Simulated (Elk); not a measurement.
# AgI (F-43m) in Elk: further runs, part 2 of 2

Elk 11.2.3 (patched build). The steps go on from the part before.

## Step 3: Bands dos, PBE, spin-orbit coupling, no magnetisation

File elk.in:

```
tasks
  0
  21
  10

xctype
  20

rgkmax
  10.0

gmaxvr
  20.0

lmaxapw
  10

lmaxo
  8

nrmtscf
  1.5

nxlo
  2

lorbcnd
  .true.

nempty
  12

epspot
  1e-06

epsengy
  1e-05

maxscl
  120

stype
  3

swidth
  0.001837466

spinorb
  .true.

wplot
  200 100 1
  -0.6 0.5

plot1d
  10 80
  0.0 0.0 0.0
  0.5 0.0 0.5
  0.5 0.25 0.75
  0.375 0.375 0.75
  0.0 0.0 0.0
  0.5 0.5 0.5
  0.625 0.25 0.625
  0.5 0.25 0.75
  0.5 0.5 0.5
  0.375 0.375 0.75

sppath
  './'

avec
  0.00000000000 6.11609860235 6.11609860235
  6.11609860235 0.00000000000 6.11609860235
  6.11609860235 6.11609860235 0.00000000000

atoms
  2
  'I.in'
  1
  0.7500000000 0.7500000000 0.7500000000   0.000 0.000 0.000
  'Ag.in'
  1
  0.0000000000 0.0000000000 0.0000000000   0.000 0.000 0.000

ngridk
  7 7 7
```

File I.in:

```
 'I'                                        : spsymb
 'iodine'                                   : spname
  -53.0000                                  : spzn
   231332.6972                              : spmass
  0.274721E-06    2.4800    38.8784    600    : rminsp, rmt, rmaxsp, nrmt
  17                                        : nstsp
   1   0   1   2.00000  T                   : nsp, lsp, ksp, occsp, spcore
   2   0   1   2.00000  T
   2   1   1   2.00000  T
   2   1   2   4.00000  T
   3   0   1   2.00000  T
   3   1   1   2.00000  T
   3   1   2   4.00000  T
   3   2   2   4.00000  T
   3   2   3   6.00000  T
   4   0   1   2.00000  T
   4   1   1   2.00000  T
   4   1   2   4.00000  T
   4   2   2   4.00000  F
   4   2   3   6.00000  F
   5   0   1   2.00000  F
   5   1   1   2.00000  F
   5   1   2   3.00000  F
   1                                        : apword
    0.1500   0  F                           : apwe0, apwdm, apwve
   0                                        : nlx
   5                                        : nlorb
   0   2                                    : lorbl, lorbord
    0.1500   0  F                           : lorbe0, lorbdm, lorbve
    0.1500   1  F
   1   2                                    : lorbl, lorbord
    0.1500   0  F                           : lorbe0, lorbdm, lorbve
    0.1500   1  F
   2   2                                    : lorbl, lorbord
    0.1500   0  F                           : lorbe0, lorbdm, lorbve
    0.1500   1  F
   2   2                                    : lorbl, lorbord
    0.1500   0  F                           : lorbe0, lorbdm, lorbve
   -1.8184   0  T
   0   2                                    : lorbl, lorbord
    0.1500   0  F                           : lorbe0, lorbdm, lorbve
   -0.6456   0  T
```

File Ag.in:

```
 'Ag'                                       : spsymb
 'silver'                                   : spname
  -47.0000                                  : spzn
   196631.6998                              : spmass
  0.291730E-06    2.4800    45.2731    600    : rminsp, rmt, rmaxsp, nrmt
  15                                        : nstsp
   1   0   1   2.00000  T                   : nsp, lsp, ksp, occsp, spcore
   2   0   1   2.00000  T
   2   1   1   2.00000  T
   2   1   2   4.00000  T
   3   0   1   2.00000  T
   3   1   1   2.00000  T
   3   1   2   4.00000  T
   3   2   2   4.00000  T
   3   2   3   6.00000  T
   4   0   1   2.00000  F
   4   1   1   2.00000  F
   4   1   2   4.00000  F
   4   2   2   4.00000  F
   4   2   3   6.00000  F
   5   0   1   1.00000  F
   1                                        : apword
    0.1500   0  F                           : apwe0, apwdm, apwve
   0                                        : nlx
   6                                        : nlorb
   0   2                                    : lorbl, lorbord
    0.1500   0  F                           : lorbe0, lorbdm, lorbve
    0.1500   1  F
   1   2                                    : lorbl, lorbord
    0.1500   0  F                           : lorbe0, lorbdm, lorbve
    0.1500   1  F
   2   2                                    : lorbl, lorbord
    0.1500   0  F                           : lorbe0, lorbdm, lorbve
    0.1500   1  F
   0   2                                    : lorbl, lorbord
    0.1500   0  F                           : lorbe0, lorbdm, lorbve
   -3.4920   0  T
   1   2                                    : lorbl, lorbord
    0.1500   0  F                           : lorbe0, lorbdm, lorbve
   -2.0961   0  T
   2   2                                    : lorbl, lorbord
    0.1500   0  F                           : lorbe0, lorbdm, lorbve
   -0.2735   0  T
```

Potentials or basis: APW+lo converged.

The run is started by

```bash
OMP_NUM_THREADS=2 elk
```

INFO.OUT:

```text
┌─────────────────────────┐
│ Elk code version 11.2.3 │
└─────────────────────────┘

All units are atomic (Hartree, Bohr, etc.)

┌─────────────────────────────────────────────────┐
│ Ground-state run starting from atomic densities │
└─────────────────────────────────────────────────┘

Lattice vectors :
   0.000000000       6.116098602       6.116098602
   6.116098602       0.000000000       6.116098602
   6.116098602       6.116098602       0.000000000

Reciprocal lattice vectors :
 -0.5136595823      0.5136595823      0.5136595823
  0.5136595823     -0.5136595823      0.5136595823
  0.5136595823      0.5136595823     -0.5136595823

Unit cell volume      :    457.5656677
Brillouin zone volume :   0.5421084468

Muffin-tin inner radius fraction :   0.1000000000E-01

Nuclei treated as point charges

Species : 1 (I)
 parameters loaded from : I.in
 name : iodine
 nuclear charge    :   -53.00000000
 electronic charge :    53.00000000
 atomic mass :    231332.6972
 muffin-tin radius :    2.480000000
 number of radial points in muffin-tin :    897
 inner part over the whole radius :   0.9867863501E-02
 number on inner part of muffin-tin    :    645
 approximate nuclear radius :   0.9002358621E-04
 number of mesh points to nuclear radius :    339
 atomic positions (lattice), magnetic fields (Cartesian) :
  1 :   0.00000000  0.00000000  0.00000000    0.00000000  0.00000000  0.00000000

Species : 2 (Ag)
 parameters loaded from : Ag.in
 name : silver
 nuclear charge    :   -47.00000000
 electronic charge :    47.00000000
 atomic mass :    196631.6998
 muffin-tin radius :    2.480000000
 number of radial points in muffin-tin :    897
 inner part over the whole radius :   0.9854405196E-02
 number on inner part of muffin-tin    :    644
 approximate nuclear radius :   0.8648227117E-04
 number of mesh points to nuclear radius :    335
 atomic positions (lattice), magnetic fields (Cartesian) :
  1 :   0.25000000  0.25000000  0.25000000    0.00000000  0.00000000  0.00000000

Total number of atoms per unit cell :    2
Total muffin-tin volume :    127.7831670
 ratio of muffin-tin to unit cell volume :   0.2792673838

Spin treatment :
 spin-polarised
 spin-orbit coupling
 global magnetic field (Cartesian) :    0.000000000       0.000000000       0.000000000
 non-collinear magnetisation

Number of Bravais lattice symmetries :   48
Number of crystal symmetries         :   24
Crystal has no inversion symmetry
Complex Hermitian eigensolver will be used

k-point grid :      7     7     7
k-point offset :    0.000000000       0.000000000       0.000000000
k-point set is reduced with full crystal symmetry group
Total number of k-points :       30

Muffin-tin radius times maximum |G+k| :    10.00000000
 using average radius
Maximum |G+k| for APW functions       :    4.032258065
Maximum (1/2)|G+k|²                   :    8.129552549
Maximum |G| for potential and density :    20.00000000
Constant for pseudocharge density :   12
 order of it for each species :   19  19
 order of it for pair densities of each species (exact exchange by exxq0 0: 21) :   19  19
Radial integration step length :    1

G-vector grid sizes :     56    56    56
Number of G-vectors :    62079

Maximum angular momentum used for
 APW functions            :   10
 outer part of muffin-tin :    8
 inner part of muffin-tin :    2

Total nuclear charge    :   -100.0000000
Total core charge       :    64.00000000
Total valence charge    :    36.00000000
Total excess charge     :    0.000000000
Total electronic charge :    100.0000000

Effective Wigner radius, rₛ :    1.029883912

Number of empty states         :     24
Total number of valence states :     86
Total number of core states    :     64

Conduction state local-orbitals added automatically
Third-order local-orbitals added for an l without core states : F
Total number of local-orbitals :    227

Exchange-correlation functional :     20     0     0
 Perdew-Burke-Ernzerhof, Phys. Rev. Lett. 77, 3865 (1996)
 gradient requirement :    1
 generalised gradient approximation (GGA)

Smearing type :    3
[... 16 lines left out ...]

Energies :
 Fermi                       :     0.33422814289210E-01
 sum of occupied eigenvalues :     -7537.4860672397
 electron kinetic            :      13106.830820312
 core electron kinetic       :      12723.211997158
 Coulomb                     :     -25212.745073570
 Coulomb potential           :     -20207.186064836
 nuclear-nuclear             :     -1103.7298712044
 electron-nuclear            :     -28030.206970845
 Madelung                    :     -15109.152041152
 xc potential                :     -437.13082271615
 xc effective B-field        :    -0.22730334179003E-09
 external B-field            :      0.0000000000000
 exchange                    :     -325.65396018470
 correlation                 :     -5.3735017900542
 electron entropic           :    -0.24743040890492E-07
 total energy                :     -12436.941715257
 (external B-field energy excluded from total)
[... 23 lines left out ...]
Moments :
 interstitial                :  -0.4738473020E-19  0.1311846905E-18  0.6095491902E-20
 muffin-tins
  species : 1 (I)
   atom 1                    :   0.4777365148E-20 -0.2500450936E-20 -0.2101561897E-20
  species : 2 (Ag)
   atom 1                    :   0.2427926209E-20  0.6431395194E-20 -0.1619617379E-20
 total in muffin-tins        :   0.7205291357E-20  0.3930944258E-20 -0.3721179276E-20
 total moment                :  -0.4017943885E-19  0.1351156348E-18  0.2374312626E-20

┌─────────────────┐
│ Loop number : 2 │
└─────────────────┘

Energies :
 Fermi                       :     0.34230065822212E-01
 sum of occupied eigenvalues :     -7537.4360930792
 electron kinetic            :      13106.841675841
 core electron kinetic       :      12723.169076712
 Coulomb                     :     -25212.804753016
 Coulomb potential           :     -20207.113538811
 nuclear-nuclear             :     -1103.7298712044
 electron-nuclear            :     -28030.394673383
 Madelung                    :     -15109.247983611
 xc potential                :     -437.16423010903
 xc effective B-field        :    -0.22737854830648E-09
 external B-field            :      0.0000000000000
 exchange                    :     -325.65868897682
 correlation                 :     -5.3735648566477
 electron entropic           :    -0.23527244150712E-07
 total energy                :     -12436.995331033
 (external B-field energy excluded from total)
[... 23 lines left out ...]
Moments :
 interstitial                :   0.8814463374E-19  0.1126461330E-18  0.1563557613E-19
 muffin-tins
  species : 1 (I)
   atom 1                    :   0.4956718012E-20  0.4339593802E-21 -0.3076543808E-21
  species : 2 (Ag)
   atom 1                    :  -0.6467424600E-20 -0.1217653053E-19  0.2120850193E-20
 total in muffin-tins        :  -0.1510706587E-20 -0.1174257115E-19  0.1813195813E-20
 total moment                :   0.8663392715E-19  0.1009035618E-18  0.1744877194E-19

RMS change in Kohn-Sham potential (target) :   0.4735228762E-01 (  0.1000000000E-05)
Absolute change in total energy (target)   :   0.5361577562E-01 (  0.1000000000E-04)

[... 13 loops left out; their totals and residuals stand in TOTENERGY.OUT and RMSDVS.OUT ...]

┌──────────────────┐
│ Loop number : 16 │
└──────────────────┘

Energies :
 Fermi                       :     0.14545704311335
 sum of occupied eigenvalues :     -7526.8949863509
 electron kinetic            :      13108.845295919
 core electron kinetic       :      12722.553885331
 Coulomb                     :     -25214.061137108
 Coulomb potential           :     -20203.532742925
 nuclear-nuclear             :     -1103.7298712044
 electron-nuclear            :     -28035.916158656
 Madelung                    :     -15112.294765645
 xc potential                :     -432.20753934544
 xc effective B-field        :    -0.98733363105634E-11
 external B-field            :      0.0000000000000
 exchange                    :     -325.80989015828
 correlation                 :     -5.3754145856411
 electron entropic           :    -0.61382855211378E-08
 total energy                :     -12436.401145939
 (external B-field energy excluded from total)
[... 23 lines left out ...]
Moments :
 interstitial                :   0.1030727570E-18  0.7822903881E-19 -0.3188196122E-19
 muffin-tins
  species : 1 (I)
   atom 1                    :   0.1849397429E-20 -0.5474820780E-20  0.6265069294E-21
  species : 2 (Ag)
   atom 1                    :   0.2784605405E-20  0.2269999929E-19  0.5812137619E-20
 total in muffin-tins        :   0.4634002834E-20  0.1722517851E-19  0.6438644548E-20
 total moment                :   0.1077067598E-18  0.9545421732E-19 -0.2544331668E-19

RMS change in Kohn-Sham potential (target) :   0.7601568182E-08 (  0.1000000000E-05)
Absolute change in total energy (target)   :   0.5233883712E-05 (  0.1000000000E-04)

Convergence targets achieved

┌──────────────────┐
│ Loop number : 17 │
└──────────────────┘

Energies :
 Fermi                       :     0.14545704555170
 sum of occupied eigenvalues :     -7526.8949863206
 electron kinetic            :      13108.845295977
 core electron kinetic       :      12722.553885179
 Coulomb                     :     -25214.061137309
 Coulomb potential           :     -20203.532743027
 nuclear-nuclear             :     -1103.7298712044
 electron-nuclear            :     -28035.916158967
 Madelung                    :     -15112.294765796
 xc potential                :     -432.20753927052
 xc effective B-field        :    -0.98734796064904E-11
 external B-field            :      0.0000000000000
 exchange                    :     -325.80989016006
 correlation                 :     -5.3754145858422
 electron entropic           :    -0.61382885334722E-08
 total energy                :     -12436.401146085
 (external B-field energy excluded from total)
[... 23 lines left out ...]
Moments :
 interstitial                :  -0.8453801763E-19  0.4431251093E-19 -0.8105666528E-19
 muffin-tins
  species : 1 (I)
   atom 1                    :   0.2055175646E-20  0.3399332221E-20  0.1796592150E-22
  species : 2 (Ag)
   atom 1                    :  -0.1673378331E-19 -0.2260606512E-19 -0.3211468718E-20
 total in muffin-tins        :  -0.1467860766E-19 -0.1920673290E-19 -0.3193502796E-20
 total moment                :  -0.9921662530E-19  0.2510577803E-19 -0.8425016808E-19

┌──────────────────────────────┐
│ Self-consistent loop stopped │
└──────────────────────────────┘

Warning : core states of species 1 leak from the muffin-tin :   0.4057951069E-03

Wrote STATE.OUT
```

Hardware: 2 threads of Arm Neoverse V1, shared host.

What came out:

* Free energy: -338411.7151 eV
* Band gap on the k mesh: 1.11 eV, direct
* Band gap along the path: 1.11 eV, direct

Levels at the corners of the path, in eV from the valence-band top:
```
point  band 34  band 35  band 36  band 37  band 38  band 39
    Γ     0.00     0.00     0.00     1.11     1.11     5.35
    X    -2.22    -1.83    -1.83     3.37     3.37     3.62
    W    -2.39    -1.84    -1.82     4.37     4.72     4.99
    K    -2.21    -1.65    -1.61     3.68     3.73     4.70
    Γ     0.00     0.00     0.00     1.11     1.11     5.35
    L    -1.09    -0.79    -0.79     2.53     2.53     5.97
    U    -2.21    -1.65    -1.61     3.68     3.73     4.70
    W    -2.39    -1.84    -1.82     4.37     4.72     4.99
    L    -1.09    -0.79    -0.79     2.53     2.53     5.97
    K    -2.21    -1.65    -1.61     3.68     3.73     4.70
```

States per cell in windows of 1 eV (zero at the valence-band top; states under -8 eV left out):
```tsv
from (eV)	up	down	Ag2_d_down	Ag2_d_up	I1_p_down	I1_p_up	Ag2_s_down	Ag2_s_up
-8.0	0.00	0.00	0.00	0.00	0.00	0.00	0.00	0.00
-7.0	0.00	0.00	0.00	0.00	0.00	0.00	0.00	0.00
-6.0	0.00	0.00	0.00	0.00	0.00	0.00	0.00	0.00
-5.0	2.78	2.78	1.31	1.31	0.66	0.66	0.07	0.07
-4.0	2.37	2.37	1.95	1.95	0.10	0.10	0.02	0.02
-3.0	0.91	0.91	0.61	0.61	0.10	0.10	0.02	0.02
-2.0	1.49	1.49	0.57	0.57	0.45	0.45	0.02	0.02
-1.0	0.44	0.44	0.14	0.14	0.17	0.17	0.00	0.00
0.0	0.00	0.00	0.00	0.00	0.00	0.00	0.00	0.00
1.0	0.01	0.01	0.00	0.00	0.00	0.00	0.00	0.00
2.0	0.21	0.21	0.00	0.00	0.03	0.03	0.05	0.05
3.0	0.67	0.67	0.02	0.02	0.08	0.08	0.14	0.14
4.0	0.59	0.59	0.02	0.02	0.06	0.06	0.06	0.06
5.0	0.72	0.72	0.02	0.02	0.06	0.06	0.02	0.02
6.0	1.17	1.17	0.03	0.03	0.10	0.10	0.01	0.01
7.0	0.55	0.55	0.02	0.02	0.06	0.06	0.00	0.00
```

Caveat: spin-orbit coupling enters by a second variation, which tends to give splittings of heavy p shells too low and no reliable volumes; some core charge leaks from the spheres.
